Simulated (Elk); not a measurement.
An Elk run on Au with settings drawn from a wide range, so not all are converged; totals and levels move with the basis, and no second program has checked them. The calculation used Elk 11.2.3 with local patches, DFT, LDA (Perdew-Wang), all-electron APW+lo, Dirac cores, scalar-relativistic bands. Elk's input is in atomic units.

Command: `OMP_NUM_THREADS=1 elk` The run took about 14 s on 1 thread of a shared machine.

```
tasks
  0
  110
  115

xctype
  3

rgkmax
  6.5

gmaxvr
  16

lmaxapw
  8

lmaxo
  8

lmaxi
  4

nrmtscf
  1.5

nempty
  8

epspot
  1e-07

epsengy
  1e-05

maxscl
  60

swidth
  0.008

stype
  1

lradstp
  2

mixtype
  3

hmaxvr
  4

tforce
  .true.

sppath
  './'

avec
  0.00000000000 3.89619837039 3.89619837039
  3.89619837039 0.00000000000 3.89619837039
  3.89619837039 3.89619837039 0.00000000000

atoms
  1
  'Au.in'
  1
  0.000000000000 0.000000000000 0.000000000000   0.000 0.000 0.000

ngridk
  11 11 11
```

Muffin-tin radii in the species files: Au 2.51 bohr.

The cell comes from COD entry 1100138, which wasn't checked; take it as a given geometry. It is an old determination, and later ones may differ. The listed cell was then made from it by scaling, straining or moving an atom.

Spin–orbit coupling is left out, though it moves levels of the heavy atoms by tenths of an eV or more.

INFO.OUT:

```
┌─────────────────────────┐
│ Elk code version 11.2.3 │
└─────────────────────────┘

All units are atomic (Hartree, Bohr, etc.)

┌─────────────────────────────────────────────────┐
│ Ground-state run starting from atomic densities │
└─────────────────────────────────────────────────┘

Lattice vectors :
   0.000000000       3.896198370       3.896198370
   3.896198370       0.000000000       3.896198370
   3.896198370       3.896198370       0.000000000

Reciprocal lattice vectors :
 -0.8063225624      0.8063225624      0.8063225624
  0.8063225624     -0.8063225624      0.8063225624
  0.8063225624      0.8063225624     -0.8063225624

Unit cell volume      :    118.2914014
Brillouin zone volume :    2.096942048

Muffin-tin inner radius fraction :   0.1000000000E-01

Nuclei treated as point charges

Species : 1 (Au)
 parameters loaded from : Au.in
 name : gold
 nuclear charge    :   -79.00000000
 electronic charge :    79.00000000
 atomic mass :    359048.0562
 muffin-tin radius :    2.510000000
 number of radial points in muffin-tin :   1049
 inner part over the whole radius :   0.9712524420E-02
 number on inner part of muffin-tin    :    757
 approximate nuclear radius :   0.1033733540E-03
 number of mesh points to nuclear radius :    413
 atomic positions (lattice), magnetic fields (Cartesian) :
  1 :   0.00000000  0.00000000  0.00000000    0.00000000  0.00000000  0.00000000

Total number of atoms per unit cell :    1
Total muffin-tin volume :    66.23839089
 ratio of muffin-tin to unit cell volume :   0.5599594741

Spin treatment :
 spin-unpolarised

Number of Bravais lattice symmetries :   48
Number of crystal symmetries         :   48
Crystal has inversion symmetry
Real symmetric eigensolver will be used

k-point grid :     11    11    11
k-point offset :    0.000000000       0.000000000       0.000000000
k-point set is reduced with full crystal symmetry group
Total number of k-points :       56

Muffin-tin radius times maximum |G+k| :    6.500000000
 using average radius
Maximum |G+k| for APW functions       :    2.589641434
Maximum (1/2)|G+k|²                   :    3.353121379
Maximum |G| for potential and density :    16.00000000
Constant for pseudocharge density :   10
 order of it for each species :   17
 order of it for pair densities of each species (exact exchange by exxq0 0: 19) :    8
Radial integration step length :    2

G-vector grid sizes :     30    30    30
Number of G-vectors :     8099

Maximum angular momentum used for
 APW functions            :    8
 outer part of muffin-tin :    8
 inner part of muffin-tin :    4

Total nuclear charge    :   -79.00000000
Total core charge       :    48.00000000
Total valence charge    :    31.00000000
Total excess charge     :    0.000000000
Total electronic charge :    79.00000000

Effective Wigner radius, rₛ :   0.7097071143

Number of empty states         :      8
Total number of valence states :     24
Total number of core states    :     48

Third-order local-orbitals added for an l without core states : T
Total number of local-orbitals :     38

Exchange-correlation functional :      3     0     0
 Perdew-Wang/Ceperley-Alder, Phys. Rev. B 45, 13244 (1992)
 gradient requirement :    0
 local density approximation (LDA)

Smearing type :    1
 Methfessel-Paxton order 1, Phys. Rev. B 40, 3616 (1989)
Smearing width :   0.8000000000E-02
Effective electronic temperature (K) :    2526.200198

Mixing type :    3
 Broyden mixing, J. Phys. A: Math. Gen. 17, L317 (1984)

Kohn-Sham potential initialised from atomic data

┌──────────────────────────────┐
│ Self-consistent loop started │
└──────────────────────────────┘

┌─────────────────┐
│ Loop number : 1 │
└─────────────────┘

Energies :
 Fermi                       :     0.16746734357050
 sum of occupied eigenvalues :     -11715.584186293
 electron kinetic            :      21862.316977624
 core electron kinetic       :      20982.775960439
 Coulomb                     :     -40545.334578036
 Coulomb potential           :     -33113.644342792
 nuclear-nuclear             :     -1836.0284490338
 electron-nuclear            :     -44350.287611149
 Hartree                     :      5640.9814821471
 Madelung                    :     -23988.512406640
 xc potential                :     -464.25682112544
 exchange                    :     -346.29281817213
 correlation                 :     -8.2713308355476
 total energy                :     -19037.581749420

Density of states at Fermi energy :    10.41602599
 (states/Hartree/unit cell)

Estimated indirect band gap :   0.1619213662E-02
 from k-point 27 to k-point 12
Estimated direct band gap   :   0.5547327768E-01
 at k-point 12

Charges :
 core                        :    48.00000000
 valence                     :    31.00000000
 interstitial                :    1.759414434
 muffin-tins (core leakage)
  species : 1 (Au)
   atom 1                    :    77.24058557     (  0.5048949554E-03)
 total in muffin-tins        :    77.24058557
 total calculated charge     :    78.99993574
 total charge                :    79.00000000
 error                       :   0.6426420475E-04

┌─────────────────┐
│ Loop number : 2 │
└─────────────────┘

Energies :
 Fermi                       :     0.16836174370268
 sum of occupied eigenvalues :     -11715.638942813
 electron kinetic            :      21862.452148672
 core electron kinetic       :      20982.957761309
 Coulomb                     :     -40545.523036649
 Coulomb potential           :     -33113.501241446
 nuclear-nuclear             :     -1836.0284490338
 electron-nuclear            :     -44350.814534707
 Hartree                     :      5641.3199470916
 Madelung                    :     -23988.772415926
 xc potential                :     -464.58985003841
 exchange                    :     -346.30161372942
 correlation                 :     -8.2715417006638
 total energy                :     -19037.644043407

Density of states at Fermi energy :    10.41827699
 (states/Hartree/unit cell)

Estimated indirect band gap :   0.1777098365E-02
 from k-point 27 to k-point 12
Estimated direct band gap   :   0.5590633371E-01
 at k-point 12

Charges :
 core                        :    48.00000000
 valence                     :    31.00000000
 interstitial                :    1.755819587
 muffin-tins (core leakage)
  species : 1 (Au)
   atom 1                    :    77.24418041     (  0.5039466741E-03)
 total in muffin-tins        :    77.24418041
 total calculated charge     :    78.99993649
 total charge                :    79.00000000
 error                       :   0.6350625196E-04

RMS change in Kohn-Sham potential (target) :   0.1091765074     (  0.1000000000E-06)
Absolute change in total energy (target)   :   0.6229398740E-01 (  0.1000000000E-04)

[... loops left out ...]

┌──────────────────┐
│ Loop number : 17 │
└──────────────────┘

Energies :
 Fermi                       :     0.30290381638148
 sum of occupied eigenvalues :     -11709.438834826
 electron kinetic            :      21869.379796793
 core electron kinetic       :      20984.053702303
 Coulomb                     :     -40551.842344084
 Coulomb potential           :     -33107.653751688
 nuclear-nuclear             :     -1836.0284490338
 electron-nuclear            :     -44369.610361796
 Hartree                     :      5653.7964667454
 Madelung                    :     -23998.015468241
 xc potential                :     -471.16487993213
 exchange                    :     -346.62142826826
 correlation                 :     -8.2798464590380
 total energy                :     -19037.363822018

Density of states at Fermi energy :    3.921606753
 (states/Hartree/unit cell)

Estimated indirect band gap :   0.1088245887E-01
 from k-point 32 to k-point 12
Estimated direct band gap   :   0.7444738263E-01
 at k-point 35

Charges :
 core                        :    48.00000000
 valence                     :    31.00000000
 interstitial                :    1.606749889
 muffin-tins (core leakage)
  species : 1 (Au)
   atom 1                    :    77.39325011     (  0.4644141266E-03)
 total in muffin-tins        :    77.39325011
 total calculated charge     :    78.99996461
 total charge                :    79.00000000
 error                       :   0.3539074090E-04

RMS change in Kohn-Sham potential (target) :   0.7476345757E-08 (  0.1000000000E-06)
Absolute change in total energy (target)   :   0.3529741662E-05 (  0.1000000000E-04)

Convergence targets achieved

┌──────────────────┐
│ Loop number : 18 │
└──────────────────┘

Energies :
 Fermi                       :     0.30290381379922
 sum of occupied eigenvalues :     -11709.438835077
 electron kinetic            :      21869.379796634
 core electron kinetic       :      20984.053702232
 Coulomb                     :     -40551.842344156
 Coulomb potential           :     -33107.653751771
 nuclear-nuclear             :     -1836.0284490338
 electron-nuclear            :     -44369.610361861
 Hartree                     :      5653.7964667396
 Madelung                    :     -23998.015468270
 xc potential                :     -471.16487993922
 exchange                    :     -346.62142826838
 correlation                 :     -8.2798464590571
 total energy                :     -19037.363822249

Density of states at Fermi energy :    3.921606562
 (states/Hartree/unit cell)

Estimated indirect band gap :   0.1088245905E-01
 from k-point 32 to k-point 12
Estimated direct band gap   :   0.7444738297E-01
 at k-point 35

Charges :
 core                        :    48.00000000
 valence                     :    31.00000000
 interstitial                :    1.606749887
 muffin-tins (core leakage)
  species : 1 (Au)
   atom 1                    :    77.39325011     (  0.4644141271E-03)
 total in muffin-tins        :    77.39325011
 total calculated charge     :    78.99996461
 total charge                :    79.00000000
 error                       :   0.3539074072E-04

┌──────────────────────────────┐
│ Self-consistent loop stopped │
└──────────────────────────────┘

Warning : core states of species 1 leak from the muffin-tin :   0.4644141271E-03

Wrote STATE.OUT

Warning : forces can be off the total's slope at a low rgkmax or by a GGA

Forces :
 species :    1 (Au)
  atom :    1
   Hellmann-Feynman          :     0.00000000    0.00000000   -0.00000000
   IBS                       :    -0.00000000   -0.00000000    0.00000000
   total force               :     0.00000000    0.00000000    0.00000000
   total magnitude           :     0.00000000
```

Elk prints its gap estimates for metals too, where they mean nothing.
